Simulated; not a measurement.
A failed SCF run of ZnO

The cell (4 atoms) is ZnO as a measured crystal structure (space group P6_3mc). Source: COD entry 1011259; the sample's temperature and pressure aren't taken into account, and it need not be the stable phase.

The calculation used an electronic-structure code, DFT, PBE, PAW, plane waves, scalar-relativistic.

```yaml
crystal:
  lattice:
    - [3.35099951, 0.0, 0.0]
    - [-1.67549976, 2.90205071, 0.0]
    - [0.0, 0.0, 5.226]
  atoms:
    - { symbol: Zn, position: [0.33333333, 0.66666667, 0.0] }
    - { symbol: Zn, position: [0.66666667, 0.33333333, 0.5] }
    - { symbol: O, position: [0.33333333, 0.66666667, 0.375] }
    - { symbol: O, position: [0.66666667, 0.33333333, 0.875] }
hamiltonian:
  xc: pbe
  pseudopotentials: { kind: paw }
basis:
  ecutwfc: 420
kpoints:
  mp_grid: { grid: [8, 8, 5] }
scf:
  occupations: { method: fermi_dirac, width: 0.1 }
  lower_state_search: "off"
  max_iter: 5
output:
  forces: true
  stress: true
```

The starting density is a sum of atomic densities corrected by a trained network, so it is already close to self-consistency.

Gaps of semilocal functionals run low against measured ones.

The run was started with:
```sh
dft run input.yaml --threads 2 --pin off --max-ram 5120MiB --backend cpu --events-out ev --progress --plain --runs-dir out
```

Wall time and machine: 1.3 s on 2 threads of Arm Neoverse V2, with other jobs on the host, peak memory 0.31 GiB.

```csv
iteration,Harris–Foulkes energy + 7774 (eV),density residual (eV)
1,0.3624,1.55e-04
2,0.3611,2.71e-05
3,0.3610,1.25e-05
4,0.3610,1.11e-06
5,0.3610,1.22e-07
```

The run ends with: did not converge after 5 iterations: dr2 = 1.22e-7 (threshold 1.00e-7), under the density mixer `msr1`, which `scf.mixing.algorithm: auto` chose by the deck's other keys (type `scf.mixing.algorithm: msr1` to keep it) [...]

Problem. What is the cause, and what cures it?

Solution. The run is cut off after 5 iterations, too early to settle (residual 1.5e-04 eV at the start, 1.2e-07 eV at the end). The setting at fault is “iteration limit 5”: with the default settings (MSR1 mixing, preconditioner Resta) the same cell converges in 6 iterations, with a gap of 0.73 eV on the k-mesh. The iteration limit is simply too low. Changes that cure it: iteration limit raised to 200 (6 iterations).
